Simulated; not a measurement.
The system is LuAu2.

```xyz
3
Lattice="-1.8225 1.8225 4.4487 1.8225 -1.8225 4.4487 1.8225 1.8225 -4.4487" Properties=species:S:1:pos:R:3 pbc="T T T"
Au    0.0000    0.0000    2.9900
Au    0.0000    0.0000    5.9074
Lu    0.0000    0.0000    0.0000
```

The cell comes from a database or a generator and needn't be the stable form of this composition.

| Quantity | Value |
| --- | --- |
| Program | unnamed code |
| Task | single point |
| Functional | PBE |
| Potentials or basis | built-in PAW |
| Cutoff | 420 eV (not typed: the program's choice for these potentials) |
| k mesh | 10 × 10 × 10 |
| Occupations | fermi-dirac, width 0.05 eV |
| Spin | no spin polarisation |

On this cell: pressure 3.7 GPa; largest force 0.087 eV/Å; band gap on the k mesh none (metal or under the smearing width).

The same run follows on a disturbed copy (atoms moved at random, drawn with an rms of 0.05 Å):

```xyz
3
Lattice="-1.8225 1.8225 4.4487 1.8225 -1.8225 4.4487 1.8225 1.8225 -4.4487" Properties=species:S:1:pos:R:3 pbc="T T T"
Au    0.0492    0.0464    2.9569
Au   -0.0031    0.0650    5.9279
Lu    0.0288    0.0257    0.0080
```

Question: What does the disturbed cell give?

Answer: The energy (extrapolated to zero smearing) moves by +3.8 meV/atom; pressure 3.6 GPa; largest force 0.298 eV/Å; band gap on the k mesh none (metal or under the smearing width).

Forces in eV/Å, atoms in the order of the input:
```
Au  -0.139 -0.027  0.261
Au   0.177 -0.146 -0.142
Lu  -0.037  0.173 -0.119
```

Stress tensor (GPa, compression positive):
```
 3.41 -0.06  0.20
-0.06  3.44 -0.08
 0.20 -0.08  3.97
```

Time and hardware: of two timed runs behind this (PBE single point; inputs of 3 atoms), the shorter took 6.4 s of wall time and the longer 59 s, on 2 threads of Arm Neoverse V2. Launch command: `dft run input.yaml --threads 2 --pin off --max-ram 5120MiB --backend cpu --events-out ev --progress --plain --runs-dir out`. The hosts were shared, and the program was a development build.
